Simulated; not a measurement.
Runs of the program on CuO. The typed cell holds 6 atoms: a = 4.161 Å, b = 4.161 Å, c = 3.888 Å, α = 90.00°, β = 90.00°, γ = 90.00°. The cell comes from a database or a generator and needn't be the stable form of this composition.

```csv
potentials or basis,cutoff (eV),gap on the mesh (eV),pressure (GPa),largest force (eV/Å)
SSSP efficiency PAW,1225,none,16.8,(b)
PseudoDojo standard (PBE files),1252,none,16.2,9.98
SPMS NC,1034,none,16.8,10.14
built-in PAW earlier set,930,none,16.3,9.92
built-in PAW earlier set,1050,none,16.3,9.92
JTH PAW,1380,none,(c),10.17
NC,1252,none,16.5,(a)
PseudoDojo stringent (PBE files),1415,none,16.2,9.95
```

Alike in all rows: task single point; level PBE; no spin polarisation; cell all atoms moved at random, sigma 0.1 Å a component; k mesh 7 × 7 × 7; smearing fermi-dirac 0.05 eV.

Q: Fill in the values left out.

A: (a) 10.00; (b) 10.13; (c) 16.9.

Caveats: an odd number of electrons without spin polarisation forces a metal; a magnetic or distorted state may lie lower; the run has no spin polarisation; semilocal functionals often make such compounds metallic where correlation or magnetic order opens a gap, which also shifts bond lengths.

A gap of «none» marks a metal or a gap under the smearing width.

The runs don't all hold the same shells in valence.

Cost: 8 timed runs behind this (PBE single point; inputs of 6 atoms) needed 78 s to 3.6 min of wall time each (median 2.1 min), on 2 threads of Arm Neoverse V1. Launch command: `dft run input.yaml --threads 2 --pin off --max-ram 5632MiB --backend cpu --events-out ev --progress --plain --runs-dir out`. The hosts were shared with other jobs. The program was a development build.
